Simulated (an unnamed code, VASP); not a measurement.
This is a calculation of HgTe (Coloradoite) for VASP 6.6.1.

The input INCAR:

```
SYSTEM = HgTe
  ALGO = Normal
  EDIFF = 1E-6
  EDIFFG = -0.01
  ENCUT = 600
  GGA = RP
  IBRION = 2
  ISIF = 3
  ISMEAR = -1
  LASPH = .True.
  LCHARG = .False.
  LREAL = .False.
  LWAVE = .False.
  NELM = 60
  NSW = 60
  PREC = Accurate
  SIGMA = 0.05
```

Contents of KPOINTS:

```
k-points
0
Gamma
  7 7 7
  0 0 0
```

Contents of POSCAR:

```
HgTe
1.0
    0.0000000000      3.2145000000      3.2145000000
    3.2145000000      0.0000000000      3.2145000000
    3.2145000000      3.2145000000      0.0000000000
Hg Te
1 1
Direct
    0.0000000000      0.0000000000      0.0000000000
    0.7500000000      0.7500000000      0.7500000000
```

Potentials or basis: VASP PAW PBE potentials, release 64 (Hg, Te).

Launch:

```sh
$ cat potpaw_PBE.64/Hg/POTCAR potpaw_PBE.64/Te/POTCAR > POTCAR
$ mpirun -np 1 vasp_std > vasp.out
```

Set up the same calculation for the unnamed code. Potentials there: unnamed-code PAW.

As run (the cutoff follows the program's own potentials):

Contents of input.yaml:

```yaml
crystal:
  lattice:
    - [0.0, 3.2145, 3.2145]
    - [3.2145, 0.0, 3.2145]
    - [3.2145, 3.2145, 0.0]
  atoms:
    - { symbol: Hg, position: [0.0, 0.0, 0.0] }
    - { symbol: Te, position: [0.75, 0.75, 0.75] }
hamiltonian:
  xc: rpbe
  pseudopotentials: { kind: paw }
kpoints:
  mp_grid: { grid: [7, 7, 7] }
scf:
  occupations: { method: fermi_dirac, width: 0.05 }
output:
  forces: true
  stress: true
relax:
  f_tol: 0.01
  max_steps: 40
  cell: { stress_tol: 0.05 }
```

Potentials or basis: unnamed-code PAW.

The run is started by

```console
$ dft run input.yaml --threads 2 --pin off --max-ram 5632MiB --backend cpu --events-out ev --progress --plain --runs-dir out
```

Both were run:

|  | VASP | unnamed code | unnamed code less VASP |
| --- | --- | --- | --- |
| relaxed volume (Å³/atom) | 38.56 | 38.59 | +0.026 |
| relaxed cell length with the largest relative difference (Å) | 4.778 | 4.779 | +0.0011 |
| energy change over the relaxation (meV/atom) | -92 | -90 | +1.7 |

The two sets of potentials don't hold the same shells in valence.

Caveats: the volume moved by over 15 %; the volume moved by +16 % from the deposited cell, more than functionals usually miss; the PAW data sets were made with another functional, which shifts forces and pressure a little (VASP); the plane-wave basis is chosen anew once the cell has moved, so the energies of steps on either side of that aren't comparable (unnamed code); the PAW data sets come from PBE, with cores solved anew for the run's functional, which leaves a small shift of forces and pressure (unnamed code). Zero-point motion and thermal expansion aren't in these numbers. Spin-orbit coupling is left out, which matters for the levels of Hg, Te.

Time and hardware:

|  | VASP | unnamed code |
| --- | --- | --- |
| wall time | not given | 32 s |
| run on | 1 core | 2 threads |
| processor | Intel Xeon Platinum 8259CL (Skylake/Cascade Lake) | Intel Xeon at 2.5 GHz (Skylake/Cascade Lake) |
| launch command | `mpirun -np 1 vasp_std > vasp.out` | `dft run input.yaml --threads 2 --pin off --max-ram 5632MiB --backend cpu --events-out ev --progress --plain --runs-dir out` |

Each time is that of a single run on a host shared with other jobs, which can slow it. The unnamed code's time covers its whole relaxation, of 5 steps. The unnamed code was a development build.
